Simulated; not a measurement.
**AlBW under changes of volume**

One of the cells (11.543 Å³/atom); the others are scaled copies at fixed shape and fractional positions:

```
W Al B
1.0
     1.60298   -6.95870    0.00000
     1.60298    6.95870    0.00000
     0.00000    0.00000    3.10445
W Al B
2 2 2
Direct
  0.90958 0.09042 0.25000
  0.09042 0.90958 0.75000
  0.30014 0.69986 0.75000
  0.69986 0.30014 0.25000
  0.46548 0.53452 0.75000
  0.53452 0.46548 0.25000
```

The cell comes from a database or a generator and needn't be the stable form of this composition.

* Program: an electronic-structure code
* Functional: PBE
* Potentials or basis: all-electron LAPW, scalar-relativistic
* Cutoff: 279 eV (chosen from the basis error)
* Basis error allowed: 0.001 eV/atom
* k mesh: 9 × 9 × 9
* Occupations: fermi-dirac, width 0.05 eV
* Spin: no spin polarisation

| volume (Å³/atom) | energy over the lowest point (meV/atom) | pressure (GPa) | largest force (eV/Å) |
| --- | --- | --- | --- |
| 10.850 | ? | ? | ? |
| 11.081 | 27.97 | 15.0 | 0.281 |
| 11.312 | 10.71 | 9.0 | 0.158 |
| 11.543 | 1.66 | 3.6 | 0.088 |
| 11.774 | 0.00 | -1.2 | 0.110 |
| 12.005 | 5.01 | -5.6 | 0.199 |
| 12.236 | 16.08 | -9.6 | 0.297 |

Task: What does the run at 10.850 Å³/atom give?

Result: Energy over the lowest point 54.26 meV/atom; pressure 21.6 GPa; largest force 0.426 eV/Å.

Worked out: A Birch-Murnaghan fit of order 3 (a polynomial in V^(-2/3)) to the other rows has its minimum at 11.71 Å³/atom with B0 = V·E''(V) = 241 GPa and B' = 4.1 at fixed shape and positions, which overstates the stiffness. It gives 54.30 meV/atom at 10.850 Å³/atom, against the run's 54.26, and -dE/dV = 21.6 GPa, against 21.6.

Energies are extrapolated to zero smearing.

The runs don't all hold the same shells in valence.

Time and hardware: 7 timed runs behind this (PBE single point; inputs of 6 atoms) took 55 to 65 s of wall time each (median 63 s), on 4 threads of Arm Neoverse V1. Launch command: `dft run input.yaml --threads 4 --pin off --max-ram 12288MiB --backend cpu --events-out ev --progress --plain --runs-dir out`. The hosts were shared, and the program was a development build.
